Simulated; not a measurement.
Spin spirals in BeCo (Pm-3m)

```
Be Co
1.0
     2.60600    0.00000    0.00000
     0.00000    2.60600    0.00000
     0.00000    0.00000    2.60600
Be Co
1 1
Direct
  0.00000 0.00000 0.00000
  0.50000 0.50000 0.50000
```

Geometry: a structure as deposited in COD; nothing is relaxed.

Functional, mesh and filling: PBE, 12×12×12 k mesh, Fermi–Dirac smearing of 0.05 eV. PAW means the program on its default frozen-core files; LAPW is all-electron LAPW. Site moments are integrated in spheres about the atoms, whose radii differ between the methods. Start moments of the first PAW run (μB): Co2 0.4.

Flat spirals without spin–orbit coupling: moments start in the xy plane and turn about z by q·R from cell to cell, and their directions inside a cell are free. q runs from Γ to R = (0.500, 0.500, 0.500) in reciprocal cell vectors. Energies count from each method's run at q = 0. Each q is a vector of the k mesh, and the mesh is shifted by q/2 where needed, so that both spin components are sampled on the same points as at q = 0. In the program a GGA is taken by the program's default for non-collinear spins.

| fraction of Γ–R | q (1/Å) | ΔF PAW (meV/cell) | ΔF LAPW (meV/cell) | largest moment, PAW (μB) |
| --- | --- | --- | --- | --- |
| 0.000 | 0.000 | 0.0 | 0.0 | 0.36 |
| 0.167 | 0.348 | +0.2 | +0.3 | ? |
| 0.333 | 0.696 | ? | – | 0.22 |
| 0.500 | 1.044 | +5.8 | – | 0.00 |
| 0.667 | 1.392 | +5.8 | – | 0.00 |
| 0.833 | 1.740 | +5.8 | +6.0 | 0.00 |
| 1.000 | 2.088 | +5.8 | – | 0.00 |

Problem. What belongs in the row "0.333", column "ΔF PAW (meV/cell)"?

Solution. +5.3.

Problem. What belongs in the row "0.167", column "largest moment, PAW (μB)"?

Solution. 0.38.

q = 0 is the lowest point, but the next lies within 2.0 meV per cell, which this mesh may not resolve.

Problem. A further pair of PAW runs: spiral at 1 of the way from Γ to R, locally collinear functional, against the same at q = 0. What is the energy difference?

Solution. +5.7 meV/cell, with a largest moment of 0.00 μB.

The runs typed with the search for lower states off end where their start leads. A run ended with its magnetisation residual over the threshold. These are results for the start and cell typed. The real compound can order otherwise, in a larger cell, or not at all, since semilocal functionals at zero temperature often overstate magnetism.

Run times: 12 timed runs behind this (inputs of 2 atoms) took 9.2 s to 3.6 min of wall time each (median 30 s), on 2 threads of Intel Xeon Platinum 8259CL (Skylake/Cascade Lake). Launch command: `dft run input.yaml --threads 2 --pin off --max-ram 5120MiB --backend cpu --events-out ev --progress --plain --runs-dir out`. The hosts were shared, and the program was a development build.
